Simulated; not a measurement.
NbW: a run of the program with trial settings.

```yaml
crystal:
  lattice:
    - [1.61742925, -2.2736268592, 0.0]
    - [1.61742925, 2.2736268592, 0.0]
    - [0.0, 0.0, 4.5984946638]
  atoms:
    - { symbol: Nb, position: [0.0, 0.0, 0.0] }
    - { symbol: W, position: [0.5, 0.5, 0.5] }
basis:
  ecutwfc: 420
kpoints:
  mp_grid: { kspacing: 1.0 }
hamiltonian:
  xc: pbe
scf:
  occupations: { method: gaussian, width: 0.1 }
output:
  forces: true
  stress: true
  eigenvalues: true
  dos: {}
```

Command:

```bash
dft run input.yaml --threads 1 --pin off --max-ram 1331MiB --backend cpu --events-out ev --progress --plain --runs-dir out
```

Output, shortened (HF is the Harris–Foulkes energy, dr2 the density residual in eV):

```text
Pseudopotential: Nb, paw, valence charge 13, recommended cutoff 420 eV (normal)
Pseudopotential: W, paw, valence charge 14, recommended cutoff 420 eV (normal)
Crystal: 2 atoms, lattice volume = 33.821 Å³
Basis set: ecut = 420 eV, 649 PW (Γ), exchange–correlation on 40×40×64 points (8 copies of the dense FFT grid, shifted against one another)
Bands: 18, of which v1, the nominal top of the filled ones, is band 14 counted from 1 (13 counted from 0)
Symmetry: 8 space group operations
Space group: Cmmm (ITA 65), of the structure as read, at distance tolerance 3.2e-5 Å
k-points: 8 of 18
Initial density: superposition of atomic densities, corrected by the library's trained network
SCF iter   1: HF=-14937.403870 eV  Δρ=1.03e-2  dr2=6.78e-2
SCF iter   2: HF=-14937.394241 eV  Δρ=5.59e-3  dr2=1.58e-2
SCF iter   3: HF=-14937.392919 eV  Δρ=2.05e-3  dr2=7.65e-4
SCF iter   4: HF=-14937.392773 eV  Δρ=4.25e-4  dr2=1.13e-4
SCF iter   5: HF=-14937.392764 eV  Δρ=5.75e-5  dr2=7.10e-7
SCF iter   6: HF=-14937.392760 eV  Δρ=1.20e-5  dr2=1.72e-8
SCF iter   7: F=-14937.392760 eV  HF=-14937.392760 eV  Δρ=1.76e-6  dr2=2.25e-9
SCF 1 converged in 7 iterations: F = -14937.392760 eV  dr2 = 2.25e-9
SCF converged after 7 iterations
Free energy (F): -14937.392760 eV
E sigma→0 (E₀):  -14937.383571 eV
Entropy (-TS):   -0.018377 eV (-9.189 meV/atom)
Fermi energy:    20.208555 eV
--- Forces (eV/Å), atoms counted from 1 ---
  atom   1  Nb     0.00000000     0.00000000     0.00000000
  atom   2  W      0.00000000     0.00000000     0.00000000
--- Stress (GPa, compression-positive) ---
        2.017502       0.000000       0.000000
        0.000000      -5.649964       0.000000
        0.000000       0.000000       5.426112
  P = ⅓ Tr σ = 0.5979 GPa (5.979 kbar)
```

The inputs are trials, many of them unsound on purpose. Their numbers show the effect of the settings and aren't properties of the material.

Of two timed runs behind this (PBE single point; inputs of 2 atoms), the shorter needed 2 s of wall time and the longer 5.5 s, on one thread (processor not recorded). The program was a development build.
